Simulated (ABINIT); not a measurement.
Wanted: the native input for an ABINIT 10.8.3 (patched build) run.

```yaml
Task: single point
Functional: HSE06
Potentials_or_basis: SG15 NC PBE v1.2
Cutoff: 707 eV
k_mesh: 3 × 3 × 3
Occupations: fermi-dirac, width 0.05 eV
Spin: no spin polarisation
Share_of_exact_exchange: 0.05
Most_SCF_steps: 60
```

The system is InTe.

```xyz
2
Lattice="0.0000 3.0800 3.0800 3.0800 0.0000 3.0800 3.0800 3.0800 0.0000" Properties=species:S:1:pos:R:3 pbc="T T T"
Te    3.0800    3.0800    3.0800
In    0.0000    0.0000    0.0000
```

One way to write it, as run:

run.abi

```
# Pseudopotentials
pp_dirpath "./"
pseudos "Te_ONCV_PBE-1.2.upf, In_ONCV_PBE-1.2.upf"

# Structure
acell 8.231227049 8.231227049 8.231227049
rprim
     0.0000000000     0.7071067812     0.7071067812
     0.7071067812     0.0000000000     0.7071067812
     0.7071067812     0.7071067812     0.0000000000
ntypat 2
znucl 52 49
natom 2
typat 1 2
xred
     0.5000000000     0.5000000000     0.5000000000
     0.0000000000     0.0000000000     0.0000000000

# Plane-wave basis
ecut 26.0

# k points
kptopt 1
ngkpt 3 3 3
nshiftk 1
shiftk 0.0 0.0 0.0

# Exchange and correlation
ixc -428
hyb_mixing_sr 0.05

# Bands and occupations
nband 19
occopt 3
tsmear 0.05 eV

# SCF cycle
nstep 60
toldfe 1.0e-7

# Output
iomode 3
prtwf 0
prteig 0
prtebands 0
enunit 2
prtden 1
prtvha 1
prtvclmb 1
prtpot 1
prtelf 1
```

Potentials or basis: SG15 NC PBE v1.2.

Launch:

```sh
$ mpirun --bind-to none -np 4 abinit run.abi > log 2>&1
```

Results of the run:

The pressure is 3.0 GPa. The band gap on the k mesh is none (metal or under the smearing width) and the valence electrons inside the program's atomic spheres are Te 11.95; In 9.87.

Caveat: the k mesh is coarse (spacing up to 0.59 Å⁻¹), so the values aren't converged, least of all with exact exchange; exact exchange is summed on a coarse mesh, which widens gaps by tenths of an eV; Libxc's HSE differs a little from that of other programs; the potentials were made for another functional, which shifts forces and pressure.

Wall time 2.1 min on 4 MPI ranks on Arm Neoverse V1, on a shared host, peak memory 0.36 GiB a rank.
